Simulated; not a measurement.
## Two-dimensional strain map in SrCd

Computed with an electronic-structure code, DFT PBEsol, scalar-relativistic, plane waves, PAW. Cutoff 420 eV, Γ-centred 12×12×12 k-points, Gaussian smearing of 0.15 eV. No spin polarisation. Energies are free energies at this smearing, counted from the undisturbed cell; pressure is positive in compression.

Reference structure (as given, not relaxed at this level; it stands at -0.5 GPa, and it needn't be the usual structure):

```xyz
2
Lattice="4.0030 0.0000 0.0000 0.0000 4.0030 0.0000 0.0000 0.0000 4.0030" Properties=species:S:1:pos:R:3 pbc="T T T"
Sr    2.0015    2.0015    2.0015
Cd    0.0000    0.0000    0.0000
```

The cell is strained by p along both x and y and by q along z, fractional coordinates fixed. Points are written (p, q).

p was sampled at -0.030, -0.015, 0.000, 0.015, 0.030 and q at -0.030, -0.015, 0.000, 0.015, 0.030.

**Question.** Where on the computed points is the energy highest, and how high?

**Answer.** At (0.030, 0.030): 28.4 meV/atom.

**Question.** Away from (0, 0), which computed point is lowest?

**Answer.** (0.000, -0.015): -0.8 meV/atom.

The map, in meV/atom:

| p \ q | -0.030 | -0.015 | 0.000 | 0.015 | 0.030 |
| --- | --- | --- | --- | --- | --- |
| -0.030 | 13.8 | 8.2 | 4.4 | 2.4 | 2.2 |
| -0.015 | 3.9 | 0.8 | -0.6 | -0.4 | 1.4 |
| 0.000 | 0.1 | -0.8 | 0.0 | 2.3 | 5.9 |
| 0.015 | 1.9 | 2.8 | 5.5 | 9.7 | 15.1 |
| 0.030 | 8.8 | 11.3 | 15.5 | 21.3 | 28.4 |

Run times: 24 of the runs behind this (PBEsol single point; inputs of 2 atoms) needed 5 to 19 s of wall time each (median 13 s), on one thread of Arm Neoverse V1. Launch command: `dft run input.yaml --threads 1 --pin off --max-ram 2560MiB --backend cpu --events-out ev --progress --plain --runs-dir out`. The hosts were shared, and the program was a development build.
